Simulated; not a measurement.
## Band structure of CuCl

```
Cu Cl
1.0
     3.91000    0.00000    0.00000
    -1.95500    3.38616    0.00000
     0.00000    0.00000    6.42000
Cu Cl
2 2
Direct
  0.33333 0.66667 0.00000
  0.66667 0.33333 0.50000
  0.33333 0.66667 0.38500
  0.66667 0.33333 0.88500
```

Atom numbers follow the list: Cu1, Cu2, Cl3, Cl4.

The cell is COD entry 9008865, as deposited and not checked against the literature; nothing was relaxed.

Level of theory: DFT, PBE, all-electron LAPW, scalar-relativistic.

The runs use a Γ-centred 12×12×7 k mesh, Fermi–Dirac smearing of 0.03 eV, basis error target 0.5 meV/atom, no spin polarisation.

Points in fractions of the reciprocal vectors of this cell: Γ (0, 0, 0), M (0.5, 0, 0), K (0.333, 0.333, 0), A (0, 0, 0.5), L (0.5, 0, 0.5), H (0.333, 0.333, 0.5). The path joins them by straight lines in the order Γ–M–K–Γ–A–L–H–A–L; legs that retrace an earlier one aren't tabulated. Energies are in eV from the top of the valence band.

**Question.** List the levels at M between -8 and 5.5 eV.

**Answer.** -6.20, -5.90, -5.22, -4.90, -4.75, -4.71, -1.49, -1.42, -1.28, -1.25, -1.20, -1.16, -0.98 (×2), -0.56, -0.56, 3.18, 3.87, 4.74.

**Question.** List the levels at K between -8 and 5.5 eV.

**Answer.** -5.71 (×2), -5.60, -5.19, -4.94 (×2), -1.55, -1.46 (×2), -1.40, -1.10, -0.96 (×2), -0.95, -0.76 (×2), 4.40 (×2), 4.70.

**Question.** List the levels at H between -8 and 5.5 eV.

**Answer.** -6.02 (×2), -5.40 (×2), -4.59 (×2), -1.48 (×2), -1.23 (×2), -1.05 (×2), -1.04 (×2), -0.74 (×2), 4.17 (×2).

**Question.** What is the band gap?

**Answer.** 0.44 eV, direct at Γ.

Kohn–Sham gaps of semilocal functionals usually fall short of measured ones.

The run behind this (4 atoms in its input) took 80 s on one thread (processor not recorded). The command was `dft run input.yaml --threads 1 --pin off --max-ram 3072MiB --backend cpu --events-out ev --progress --plain --runs-dir out`. The program was a development build.
